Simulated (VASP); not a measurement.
Runs of VASP 6.6.1 on NaFeO2. It takes space group R-3m (No. 166, trigonal). The conventional cell has a = 3.018 Å, b = 3.018 Å, c = 16.011 Å, α = 90.00°, β = 90.00°, γ = 120.00°. Fe (site symmetry -3m) has 6 O at 2.06 Å as nearest neighbours. Na (site symmetry -3m) has 6 O at 2.35 Å as nearest neighbours. O (site symmetry 3m) has 3 Fe at 2.06 Å and 3 Na at 2.35 Å as nearest neighbours. The cell is a database's computed one.

```csv
task,k mesh for the DOS,occupations for the DOS,gap on the mesh (eV),pressure (GPa),moment (μB),largest force (eV/Å)
density of states,15 × 15 × 15,tetrahedron,-,-,2.38,-
atomic charges,-,-,none,-19.2,2.40,1.31
core levels,-,-,none,-19.2,2.40,1.31
optical spectrum,-,-,none,-20.7,2.10,(a)
electron localisation function,-,-,none,-19.2,2.40,1.31
```

Alike in all rows: level LDA; potentials or basis VASP PAW LDA potentials, release 64 (Fe, Na_pv, O); spin collinear, ferromagnetic start; cell as given; k mesh 10 × 10 × 10; cutoff (eV) 520; smearing gaussian 0.02 eV.

**Question.** Estimate the missing entries.

**Answer.** (a) 1.42.

Caveats: a cell with one magnetic atom can't hold antiferromagnetic order, which such compounds often take; semilocal functionals often make such compounds metallic where correlation or magnetic order opens a gap, which also shifts bond lengths; so large a pressure means that the cell lies far from this level's equilibrium, or that cutoff or potentials fall short (some runs); forces of over 1 eV/Å show positions far from the minimum, so gaps and moduli don't describe the material at rest (some runs); tetrahedron occupations give inexact forces and stress in metals (some runs); spectra need much finer meshes, so this one isn't converged (some runs); independent-particle spectra lack excitons (some runs).

A gap of «none» marks a metal or a gap under the smearing width.

Run times: 5 timed runs behind this (inputs of 4 atoms) needed 6.7 to 19 min of wall time each (median 7.2 min), on one MPI rank of Intel Xeon 6975P-C (Granite Rapids). Launch command: `mpirun -np 1 vasp_std > vasp.out`. The hosts were shared with other jobs.
